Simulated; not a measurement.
## SbAs: a phonon run with k mesh 16×16×16

Method: DFT PBE, scalar-relativistic, plane waves, PAW.

Launched with:
```bash
dft run input.yaml --threads 1 --pin off --max-ram 2560MiB --backend cpu --events-out ev --progress --plain --runs-dir out
```

Input (bare energies are in eV):
```yaml
crystal:
  lattice:
    - [2.0687650764, 1.1944020738, 3.3782803021]
    - [-2.0687650764, 1.1944020738, 3.3782803021]
    - [0.0, -2.3888041475, 3.3782803021]
  atoms:
    - { symbol: Sb, position: [0.5, 0.5, 0.5] }
    - { symbol: As, position: [0.0, 0.0, 0.0] }
basis:
  ecutwfc: 420
kpoints:
  mp_grid: { grid: [16, 16, 16] }
hamiltonian:
  xc: pbe
scf:
  occupations: { method: fermi_dirac, width: 0.15 }
output:
  eigenvalues: true
phonons:
  method: dfpt
```

From the output:
```
--- Phonons (Γ-DFPT): 2 representative perturbations + reference, on 417 of 4096 k-points (Σ response iterations 7) ---
  k mesh reduced under 6 symmetry operations, with k and −k counted as one. Each operation leaves every solved perturbation unchanged. A smaller set is not used because it would not reduce the number of displacements ...
  ASR residual: 7.764e-5 → 0.000e0 eV/Å²; symmetrization residual: 1.648e-5 eV/Å²
  ASR residual per site (eV/Å²): 6.73e-5 7.76e-5
  Γ frequencies (cm⁻¹): -138.97 -138.97 -138.97 0.00 0.00 0.00
  non-analytic LO–TO correction: not included (Born effective charges unavailable; polar crystals: no LO–TO splitting at Γ)
```

It took 3.8 min on 1 thread of Intel(R) Xeon(R) Processor @ 2.50GHz (Skylake/Cascade Lake) (shared host), peak memory 1.4 GiB.

Beside the reference run (Settings: 420 eV plane-wave cutoff, Γ-centred 12×12×12 mesh, Fermi-Dirac smearing of 0.15 eV. No spin polarisation. Phonons by linear response, acoustic sum rule imposed.), the optical modes at Γ (cm⁻¹, by rank, no LO field; i marks imaginary):
```json
{"setting": "reference run", "mode 1": "139i", "mode 2": "139i", "mode 3": "139i"}
{"setting": "k mesh 16×16×16", "mode 1": "139i", "mode 2": "139i", "mode 3": "139i"}
```

In a metal, frequencies and elastic constants depend on the k mesh and the smearing, soft modes and shear constants most. Spin–orbit coupling is left out, which matters for heavy elements. A semilocal functional can close a gap that the real compound has.